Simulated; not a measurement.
Crystal: NbRu.

```
Ru Nb
1.0
     3.00000    0.00000    0.00000
     0.00000    3.00000    0.00000
     0.00000    0.00000    3.38000
Ru Nb
1 1
Direct
  0.50000 0.50000 0.50000
  0.00000 0.00000 0.00000
```

Base run:

* Program: an electronic-structure code
* Functional: r2SCAN
* Potentials or basis: built-in PAW
* Cutoff: 500 eV (not typed: the program's choice for these potentials)
* k mesh: 9 × 9 × 8
* Occupations: fermi-dirac, width 0.05 eV
* Spin: no spin polarisation

Its results: band gap on the k mesh none (metal or under the smearing width); pressure 9.8 GPa.

Problem. After a change of settings the same cell gave: band gap on the k mesh none (metal or under the smearing width); pressure 23.0 GPa. Which change was it?
A. functional from r2SCAN to PBE; cutoff from 500 eV (not typed: the program's choice for these potentials) to 420 eV (not typed: the program's choice for these potentials)
B. functional from r2SCAN to BLYP; cutoff from 500 eV (not typed: the program's choice for these potentials) to 420 eV (not typed: the program's choice for these potentials)
C. functional from r2SCAN to PBE; cutoff from 500 eV (not typed: the program's choice for these potentials) to 420 eV (not typed: the program's choice for these potentials); occupations from fermi-dirac, width 0.05 eV to gaussian, width 0.026 eV
D. functional from r2SCAN to RPBE; cutoff from 500 eV (not typed: the program's choice for these potentials) to 420 eV (not typed: the program's choice for these potentials)

Solution. B.

Caveats: the PAW data sets come from PBE, with cores solved anew for the run's functional, which leaves a small shift of forces and pressure; so large a pressure means that the cell lies far from this level's equilibrium, or that cutoff or potentials fall short (some runs).

Time and hardware: 13 timed runs behind this (inputs of 2 atoms) took 2.3 to 9.9 s of wall time each (median 4.6 s), on 2 threads of Intel Xeon at 2.5 GHz (Skylake/Cascade Lake). Of these: PBE single point (6 runs), 2.3 to 3.2 s each; BLYP band structure, 4.7 s; PBE band structure, 4.8 s; RPBE band structure, 5.2 s; r2SCAN band structure, 9.9 s. This isn't a like-for-like benchmark. The hosts were shared with other jobs. The program was a development build.
